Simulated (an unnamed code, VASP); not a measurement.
# Two plane-wave programs on SnS

```
Sn S
1.0
     0.00000    2.90000    2.90000
     2.90000    0.00000    2.90000
     2.90000    2.90000    0.00000
Sn S
1 1
Direct
  0.50000 0.50000 0.50000
  0.00000 0.00000 0.00000
```

Measurements of this composition are mostly on another form, of space group No. 62.

Alike in both runs: task single point; functional PBE; k mesh 8 × 8 × 8; occupations fermi-dirac, width 0.05 eV; no spin polarisation.

```csv
,VASP,unnamed code
version,VASP 6.6.1,unnamed code
potentials or method,"VASP PAW PBE potentials, release 64 (Sn_d, S)",unnamed-code PAW
plane-wave cutoff (eV),520,420
valence electrons in the cell,20,20
```

```tsv
	VASP	unnamed code	unnamed code less VASP
gap on the k mesh at the Fermi level (eV)	0.63	0.63	+0.001
least direct gap on the mesh (eV)	0.63	0.63	+0.001
pressure (GPa)	1.2	1.3	+0.06
```

The functional is the same, so the differences come from potentials, cutoffs and numerics.

Caveats: spin-orbit coupling is left out, which moves the levels of the heavy elements. A k mesh can miss the band edges.

How long it took:

|  | VASP | unnamed code |
| --- | --- | --- |
| wall time | not given | 1.9 s |
| run on | 1 core | 1 thread |
| processor | Intel Xeon Platinum 8488C (Sapphire Rapids) | Intel Xeon at 2.3 GHz |
| launch command | `mpirun -np 1 vasp_std > vasp.out` | `dft run input.yaml --threads 1 --pin off --max-ram 3584MiB --backend cpu --events-out ev --progress --plain --runs-dir out` |

Each run was timed once on a shared host, so it is rough. A time includes anything else that the run computed. The unnamed code was a development build. These times show the scale of the cost.
